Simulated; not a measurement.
# LuPd3: reading a single point

```
Lu Pd
1.0
     4.06823    0.00000    0.00000
     0.00000    4.06823    0.00000
     0.00000    0.00000    4.06823
Lu Pd
1 3
Direct
  0.00000 0.00000 0.00000
  0.00000 0.50000 0.50000
  0.50000 0.00000 0.50000
  0.50000 0.50000 0.00000
```

Single point with r2SCAN, no spin polarisation. Cutoff 500 eV, PAW datasets, 8×8×8 Γ-centred k mesh, fermi-dirac filling (width 0.0196 eV).

Q: What do density and ELF say about some of the short contacts?

A: Lu–Pd at 2.88 Å: least valence density 0.21 e/Å³ and ELF 0.12 there. Pd–Pd at 2.88 Å: least valence density 0.25 e/Å³ and ELF 0.21 there. Both are smooth PAW fields, read partly inside the augmentation spheres.

Q: What does the stress say?

A: The pressure is -2.1 GPa (compression positive), so with the atoms held at these fractions the cell would first shrink.

Q: Metal or insulator?

A: It is a metal, with about 2.7 states/eV a cell as the mean within 0.25 eV of the Fermi level, mostly Pd d (65 %) and Lu d (17 %).

Q: Is it stable against the elements?

A: -0.92 eV an atom against the elements' usual phases (free molecules for gases, crystals otherwise, with no correction for O₂ or N₂), so it is bound against them; other compounds may still compete. Relaxing would lower it.

Q: Give the Bader charges.

A: Bader charges in e: Lu +1.69, Pd -0.56. In the mean Lu gives up most and Pd takes most.

Origin: a database entry at a rescaled volume.

Timing: the run behind this (4 atoms in its input) took 19 s on one thread (processor not recorded). The program was a development build.
